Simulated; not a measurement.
# C (Diamond): lattice vibrations and screening

Aim: for C (Diamond), get the zone-centre modes.

Program: an electronic-structure code. Level of theory: DFT r2SCAN, scalar-relativistic, plane waves, PAW. These are calculated values, not measurements.

2 further runs of the same task are left out: 2 set aside as unsound or not needed.

**Measured values to compare with.**

From “Orientation Dependence of Cathodoluminescence and Photoluminescence Spectroscopy of Defects in Chemical-Vapor-Deposited Diamond Microcrystal”, 2020, pmc:7730111, for a bulk crystal of C at 300 K: Raman line 1330.6 cm⁻¹.

The runs below are set against these values where they give the same quantity.

**1. The system as given**

Symmetry: Fd-3m, No. 227, cubic system. Conventional cell: a = 3.560 Å, b = 3.560 Å, c = 3.560 Å, α = 90.00°, β = 90.00°, γ = 90.00°. C (site symmetry -43m) is surrounded by 4 C at 1.54 Å.

As a file:

```cif
data_structure
_symmetry_space_group_name_H-M 'P 1'
_symmetry_Int_Tables_number 1
_cell_length_a 2.5175
_cell_length_b 2.5175
_cell_length_c 2.5175
_cell_angle_alpha 60.000
_cell_angle_beta 60.000
_cell_angle_gamma 60.000
_cell_volume 11.28
loop_
_atom_site_label
_atom_site_type_symbol
_atom_site_fract_x
_atom_site_fract_y
_atom_site_fract_z
_atom_site_occupancy
C1 C 0.00000 0.00000 0.00000 1
C2 C 0.25000 0.25000 0.25000 1
```

This cell was relaxed beforehand with the same method: volume 5.64 Å³/atom, gap on the mesh 4.39 eV.

**2. Linear response at Γ**

File input.yaml:

```yaml
crystal:
  lattice:
    - [0.0, 1.7801417897, 1.7801417897]
    - [1.7801417897, 0.0, 1.7801417897]
    - [1.7801417897, 1.7801417897, 0.0]
  atoms:
    - { symbol: C, position: [0.0, 0.0, 0.0] }
    - { symbol: C, position: [0.25, 0.25, 0.25] }
basis:
  ecutwfc: 500
kpoints:
  mp_grid: { grid: [12, 12, 12] }
hamiltonian:
  xc: r2scan
scf:
  occupations: { method: fixed }
output:
  eigenvalues: true
phonons:
  method: dfpt
  dielectric: true
  rigid_motions: translations
  eigenvectors: true
```

Launch:

```console
dft run input.yaml --threads 1 --pin off --max-ram 2560MiB --backend cpu --events-out ev --progress --plain --runs-dir out
```

The program printed:

```text
Warning: RAYON_NUM_THREADS=1 ignored (pool sized by the plan → 1); use --threads N
Engine: dft, aarch64-unknown-linux-gnu
Pseudopotentials: kind: paw
Pseudopotential: C, paw, valence charge 4, recommended cutoff 500 eV (meta_gga), C.paw
Functional definition: r2SCAN
  parameter k0 = 0.174
  parameter k1 = 0.065
  parameter a1 = 4.9479
  exchange = r2scan_x(k0 = k0, k1 = k1, a1 = a1)
  correlation = r2scan_c
Crystal: 2 atoms, lattice volume = 11.282 Å³
Basis set: ecut = 500 eV, 283 PW (Γ), exchange–correlation on 100×100×100 points (125 copies of the dense FFT grid, shifted against one another)
Bands: 8, of which v1, the nominal top of the filled ones, is band 4 counted from 1 (3 counted from 0)
Symmetry: 48 space group operations
k-points: 280 of 1728 (irreducible under 4 space group operations, time reversal used)
Non-local potential: C, projectors of the file, l = 0: 2, l = 1: 2, l = 2: 1
PAW form: soft (Blöchl's): semilocal exchange-correlation on the pseudo side does not see the compensation charge
PAW frozen core: C, regenerated for the run's functional (the file was generated under x = pbe(κ = 0.804, μ = 0.2195149727645171), c = pbe(β = 0.06672455060314922))
PAW one-centre angular grid: C, 302 points (default); XC on 239 of its mesh's 2573 points in the sphere
Initial density: superposition of atomic densities (neutral atoms: chi_scale 0, normalization atom), corrected by the library's trained network
Initial wavefunctions: pseudopotential atomic-orbital guess
Functional: x = r2scan, c = r2scan; τ floored in thin density (d = 2e-4 eV/Å³)
SCF iter   1: F=—  HF=-503.055217 eV  |F-HF|=—  |Δ(HF+E_count)|=         —  Δρ=8.87e-3  dr2=2.39e-3  dr2_τ=3.87e-1  ethr=1.77e-3  ⟨swp⟩=4.0  Hψ=13489  notcnv=0  defer=399
preconditioner: auto → none  [insulator: Δε(μ)=4.329 eV  Ē_g=20.867 eV  n_scr=0 (ndim 8)  ℏωp=31.3 eV  f_vac=0.000  ε∞_Penn≈3.2]
SCF iter   2: F=—  HF=-503.111462 eV  |F-HF|=—  |Δ(HF+E_count)|=   5.62e-2  Δρ=5.57e-3  dr2=9.68e-4  dr2_τ=5.84e-5  ethr=2.99e-5  ⟨swp⟩=2.7  Hψ=6431  notcnv=0  defer=541
SCF iter   3: F=—  HF=-503.111489 eV  |F-HF|=—  |Δ(HF+E_count)|=   2.78e-5  Δρ=1.84e-3  dr2=1.14e-4  dr2_τ=1.63e-5  ethr=1.21e-5  ⟨swp⟩=3.0  Hψ=3810  notcnv=0  defer=555
SCF iter   4: F=—  HF=-503.111522 eV  |F-HF|=—  |Δ(HF+E_count)|=   3.24e-5  Δρ=3.68e-4  dr2=4.56e-6  dr2_τ=3.04e-7  ethr=1.43e-6  ⟨swp⟩=1.8  Hψ=2804  notcnv=0  defer=25
SCF iter   5: F=—  HF=-503.111522 eV  |F-HF|=—  |Δ(HF+E_count)|=   7.45e-7  Δρ=9.00e-5  dr2=2.76e-7  dr2_τ=3.05e-8  ethr=5.70e-8  ⟨swp⟩=1.4  Hψ=2527  notcnv=0
SCF iter   6: F=—  HF=-503.111523 eV  |F-HF|=—  |Δ(HF+E_count)|=   4.55e-7  Δρ=5.79e-6  dr2=1.10e-9  dr2_τ=1.62e-10  ethr=3.45e-9  ⟨swp⟩=2.2  Hψ=3350  notcnv=0
SCF iter   7: F=-503.111523 eV  HF=-503.111523 eV  |F-HF|=3.07e-12  |Δ(HF+E_count)|=  9.48e-10  Δρ=3.40e-7  dr2=3.61e-12  dr2_τ=4.67e-13  ethr=1.25e-12  ⟨swp⟩=7.0  Hψ=12237  notcnv=0
SCF 1 converged in 7 iterations: F = -503.111523 eV  dr2 = 3.61e-12
NSCF: frozen V_eff on 1 k-points
DFPT response loops at Γ: preconditioner auto → none (the input reference at scf.mixing.eps_inf says where Resta's filter doesn't serve); β = 0.50; Broyden in place of MSR1
── the response to a field inside a basis, on 12×12×12 k-points: an SCF that follows is theirs, and a resumed run solves both again ──
Bands: 5, of which v1, the nominal top of the filled ones, is band 4 counted from 1 (3 counted from 0)
k-points: 182 of 1728 (irreducible under 12 space group operations)
Initial density: handed on by an earlier stage of this run
Initial wavefunctions: pseudopotential atomic-orbital guess (no wavefunctions were taken with the density)
Eigensolver: Dense (182 Hₖ)
SCF iter   1: F=—  HF=-503.110750 eV  |F-HF|=—  |Δ(HF+E_count)|=         —  Δρ=1.35e-4  dr2=2.80e-7  dr2_τ=8.91e-7  ethr=1.00e-1
preconditioner: auto → none  [insulator: Δε(μ)=4.600 eV  Ē_g=16.955 eV  n_scr=0 (ndim 8)  ℏωp=31.3 eV  f_vac=0.000  ε∞_Penn≈4.4]
SCF iter   2: F=-503.110752 eV  HF=-503.110752 eV  |F-HF|=2.55e-7  |Δ(HF+E_count)|=   1.48e-6  Δρ=7.04e-5  dr2=7.70e-8  dr2_τ=2.81e-8  ethr=3.51e-9
SCF 1 converged in 2 iterations: F = -503.110752 eV  dr2 = 7.70e-8
DFPT response loops at Γ: mixed as the last ones told, above
SCF converged after 7 iterations
Free energy (F): -503.111523 eV
Harris-Foulkes:  -503.111523 eV  (|F-HF|=3.07e-12)
Internal energy: -503.111523 eV  (E = F + TS)
E sigma→0 (E₀):  -503.111523 eV
Fermi energy:    13.386891 eV
--- Per-component energies (eV) ---
  E_band       = 30.778575
  E_kinetic    = 184.519117
  E_local      = -120.751939  (includes V_loc(G=0)·N_el)
  E_nonlocal   = 52.587030
  E_hartree    = 26.605611
  E_xc         = -95.961479
  E_vxc        = -132.608521  (∫ρ·V_xc dr)
  E_paw        = -201.467947  (= ΣΔE_a)
  E_vpaw       = -13.175425  (= ΣTr[D̂ρ^β])
  E_aug_tail   = 0.000008  (compensation charges beyond the density's cutoff)
  E_vtau       = 6.997088  (kinetic-family band-sum trace: ∫τ·v_τ [+ j·A + Jᵃ·Aᵃ] dr)
  E_ewald      = -348.592376
  E_core_change = -0.049547  (= ΣΔE_core)
  E_smearing   = -0.000000  (= −TS)
  E_closure    = 0.000000  (closes the sum)
  Σ components = -503.111523   (vs F -503.111523, Δ=0.00e0)
--- Band table (eV; the first three rows and the last of 280) ---
  k-point 0: bands = ["-9.3611", "13.3869", "13.3869", "13.3869", "19.2824", "19.2824", "19.2824", "27.2901"]
  k-point 1: bands = ["-9.1596", "12.0710", "13.0422", "13.0422", "19.7351", "19.7351", "20.0478", "27.4932"]
  k-point 2: bands = ["-8.5578", "9.3746", "12.2948", "12.2948", "20.7171", "20.7171", "21.1845", "28.0784"]
  k-point 279: bands = ["0.5600", "0.5600", "4.6415", "4.6415", "24.6831", "24.6831", "26.3780", "26.3780"]
--- Phonons (Γ-DFPT): 1 representative perturbation + reference, on 280 of 1728 k-points (Σ response iterations 5) ---
  k mesh reduced under 4 symmetry operations, with k and −k counted as one. Each operation leaves every solved perturbation unchanged. A smaller set is not considered because the functional reads the kinetic-energy density
  ASR residual: 2.791e-4 → 0.000e0 eV/Å²; symmetrization residual: 4.263e-14 eV/Å²
  ASR residual per site (eV/Å²): 2.79e-4 2.79e-4
  Γ frequencies (cm⁻¹): 0.00 0.00 0.00 1323.96 1323.96 1323.96
  ε∞ (high-frequency dielectric tensor):
        5.779238     0.000000     0.000000
        0.000000     5.779238     0.000000
        0.000000     0.000000     5.779238
  ε⁰ (static dielectric tensor: ions relaxed, cell fixed):
        5.779238     0.000000     0.000000
        0.000000     5.779238     0.000000
        0.000000     0.000000     5.779238
  ε⁰ − ε∞ (ionic part):
        0.000000     0.000000    -0.000000
        0.000000     0.000000    -0.000000
       -0.000000    -0.000000     0.000000
  softest optical mode at Γ: 1323.96 cm⁻¹; the repairs (sum rule, projections) moved no ω² at Γ by more than (2.51 cm⁻¹)²
  Born effective charges Z* (e; rows j = field, columns β = displacement):
    site 0:
         0.00000    0.00000   -0.00000
         0.00000    0.00000    0.00000
        -0.00000   -0.00000    0.00000
    site 1:
         0.00000   -0.00000    0.00000
        -0.00000    0.00000    0.00000
         0.00000    0.00000    0.00000
  Z* charge neutrality: 1.789e-4 e pre-enforcement
  solved inside a basis spanned on kpoints, on 12×12×12 k-points, its susceptibility summed on 16×16×16: ε∞ is read to err by 1.5e-2, Z* by 4.1e-3 e (field_mesh: kpoints solves on kpoints)
  optical modes at Γ without the LO–TO term, one row a degenerate level:
      ω (cm⁻¹)  modes    IR ((D/Å)²/amu)
       1323.96      3             0.0000
  optical modes at Γ + LO–TO along q̂ = [1.0000, 0.0000, 0.0000]:
      ω (cm⁻¹)  modes    IR ((D/Å)²/amu)
       1323.96      3             0.0000
  optical modes at Γ + LO–TO along q̂ = [0.0000, 1.0000, 0.0000]:
      ω (cm⁻¹)  modes    IR ((D/Å)²/amu)
       1323.96      3             0.0000
  optical modes at Γ + LO–TO along q̂ = [0.0000, 0.0000, 1.0000]:
      ω (cm⁻¹)  modes    IR ((D/Å)²/amu)
       1323.96      3             0.0000
```

It took 32 s on 1 thread of Arm Neoverse V2, shared host; peak memory 0.58 GiB.

Optical levels at the zone centre, without the three acoustic modes and without the macroscopic field of LO modes (i: imaginary):

| cm⁻¹ | meV | modes | IR intensity ((D/Å)²/amu) |
| --- | --- | --- | --- |
| 1324 | 164.2 | 3 | 0.00 |

Displacements in the lowest optical mode (1324 cm⁻¹), eigenvector over the root of the mass, scaled so that the longest move is 1. It is one member of a degenerate level, so its direction within the level is arbitrary.

| atom | x | y | z |
| --- | --- | --- | --- |
| C1 | -0.15 | 0.07 | 0.99 |
| C2 | 0.15 | -0.07 | -0.99 |

Born effective charges (e), diagonal parts, one row a distinct site:

| atom | Z*xx | Z*yy | Z*zz | mean |
| --- | --- | --- | --- | --- |
| C1 | 0.00 | 0.00 | 0.00 | 0.00 |

**3. Summary of results**

```
             quantity      value
   optical modes at Γ  1324 cm⁻¹
 ε∞, principal values       5.78
ε0 with the ions free        5.8
    mean Born charges  C +0.00 e
```

What this shows: All optical modes at Γ are real, so no distortion that keeps the cell lowers the energy to second order; that says nothing of other wave vectors. The ions give 0 % of the static dielectric constant. Measured lines, each beside the nearest calculated frequency (matched by position alone): 1331 measured, 1324 calculated cm⁻¹; the first is 1330.6 cm⁻¹ (300 K; “Orientation Dependence of Cathodoluminescence and Photoluminescence Spectroscopy of Defects in Chemical-Vapor-Deposited Diamond Microcrystal”, 2020, pmc:7730111).
